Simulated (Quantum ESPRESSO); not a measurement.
LaN in Quantum ESPRESSO: the effect of functional

LaN:

```
La N
1.0
     4.45848    0.00000    0.00000
     0.00000    4.45848    0.00000
     0.00000    0.00000    3.75611
La N
2 2
Direct
  0.00000 0.50000 0.73851
  0.50000 0.00000 0.26149
  0.00000 0.00000 0.00000
  0.50000 0.50000 0.00000
```

The cell comes from a database or a generator and needn't be the stable form of this composition.

Alike in all runs:

| Property | Result |
| --- | --- |
| Program | Quantum ESPRESSO 7.5 |
| Task | dielectric tensor |
| Cutoff | 612 eV |
| Density cutoff | 4898 eV |
| k mesh | 6 × 6 × 6, shifted |
| Occupations | fermi-dirac, width 0.05 eV |
| Spin | no spin polarisation |

```csv
functional,potentials or basis,pressure (GPa),largest force (eV/Å),dielectric constant (mean)
LDA,GBRV 1.5 LDA,-6.3,0.22,9.64
PBEsol,GBRV 1.5 PBEsol,-3.8,0.14,9.63
WC,GBRV 1.5 PBE,?,?,?
BLYP,GBRV 1.5 PBE,5.5,0.16,9.18
AM05,GBRV 1.5 PBE,-3.3,0.17,9.62
```

Problem. What does the run with functional WC give?

Solution. Pressure -3.2 GPa; largest force 0.08 eV/Å; dielectric constant 9.66 mean.

Caveats: the cell is more than 3 GPa from zero pressure, which shifts response properties; the potentials were made for another functional, which shifts forces and pressure (some runs).

Cost: 5 timed runs behind this (inputs of 4 atoms) needed 14 to 18 min of wall time each (median 16 min), on one thread of Intel Xeon at 2.5 GHz (Skylake/Cascade Lake). The hosts were shared with other jobs.
